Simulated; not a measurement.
Runs of the program on SrNbO3. It takes space group Pm-3m (No. 221, cubic). Conventional cell: a = 4.070 Å, b = 4.070 Å, c = 4.070 Å, α = 90.00°, β = 90.00°, γ = 90.00°. Nb (site symmetry m-3m) has 6 O at 2.03 Å as nearest neighbours. Around Sr (site symmetry m-3m) lie 12 O at 2.88 Å. Around O (site symmetry 4/mmm) lie 2 Nb at 2.03 Å. The cell comes from a database or a generator and needn't be the stable form of this composition.

| task | level | potentials or basis | k mesh | cutoff (eV) | smearing | basis error allowed | mesh quality | gap on the mesh (eV) | pressure (GPa) | V0 of scaled cells (Å³/atom) | B0 (GPa) |
| --- | --- | --- | --- | --- | --- | --- | --- | --- | --- | --- | --- |
| phonons | PBEsol | all-electron LAPW, scalar-relativistic | 7 × 7 × 7 | 371 | fermi-dirac 0.05 eV | 0.002 eV/atom | not flagged | none | - | - | - |
| single point | PBEsol | all-electron LAPW, scalar-relativistic | 7 × 7 × 7 | 377 | fermi-dirac 0.05 eV | 0.001 eV/atom | not flagged | none | -6.8 | - | - |
| band structure | LDA | all-electron LAPW, scalar-relativistic | 7 × 7 × 7 | 349 | fermi-dirac 0.05 eV | 0.002 eV/atom | not flagged | - | -11.2 | - | - |
| single point | PBEsol | all-electron LAPW, scalar-relativistic | 4 × 4 × 4 | 349 | fermi-dirac 0.03 eV | 0.002 eV/atom | coarse | none | (a) | - | - |
| density of states | PBEsol | all-electron PAW datasets made for the crystal | 7 × 7 × 7 | 420 | fermi-dirac 0.05 eV | - | not flagged | none | -6.8 | - | - |
| equation of state | PBEsol | all-electron LAPW, scalar-relativistic | 7 × 7 × 7 | - | fermi-dirac 0.05 eV | 0.002 eV/atom | not flagged | - | - | 12.96 | 189 |
| band structure | PBEsol | all-electron LAPW, scalar-relativistic | 7 × 7 × 7 | 349 | fermi-dirac 0.05 eV | 0.002 eV/atom | not flagged | - | -6.8 | - | - |
| equation of state | PBEsol | all-electron LAPW, scalar-relativistic | 7 × 7 × 7 | - | fermi-dirac 0.05 eV | 0.001 eV/atom | not flagged | - | - | 12.96 | 189 |

Alike in all rows: no spin polarisation; cell as given.

Question: Fill in the values left out.

Answer: (a) -6.1.

Caveats: some runs use coarse meshes; an odd number of electrons without spin polarisation forces a metal (some runs); a magnetic or distorted state may lie lower (some runs); a metal's response needs a denser mesh (some runs); the k mesh is thin for a metal, which can move the energy by tens of meV per atom (some runs); the program warned that the printed levels may be off, so bands, gaps and densities of states are rough (some runs).

A k mesh can miss the band edges, and the runs leave out spin-orbit coupling on Nb, Sr.

A gap of «none» marks a metal or a gap under the smearing width.

Not every run made on this cell is shown here.

Time and hardware: 8 timed runs behind this needed 10 s to 2.8 min of wall time each (median 16 s), on 4 threads of various Arm Neoverse and Intel Xeon processors. Of these: PBEsol single point (2 runs, 5 atoms), 10 to 11 s each; LDA band structure (5 atoms), 16 s; PBEsol band structure (5 atoms), 17 s; PBEsol equation of state (2 runs, 5 atoms), 34 to 80 s each; PBEsol phonon run, 2.8 min. Launch command of the longest: `dft run input.yaml --threads 4 --pin off --max-ram 12288MiB --backend cpu --events-out ev --progress --plain --runs-dir out`. The times give a sense of scale, and aren't a controlled comparison. The hosts were shared, and the program was a development build.
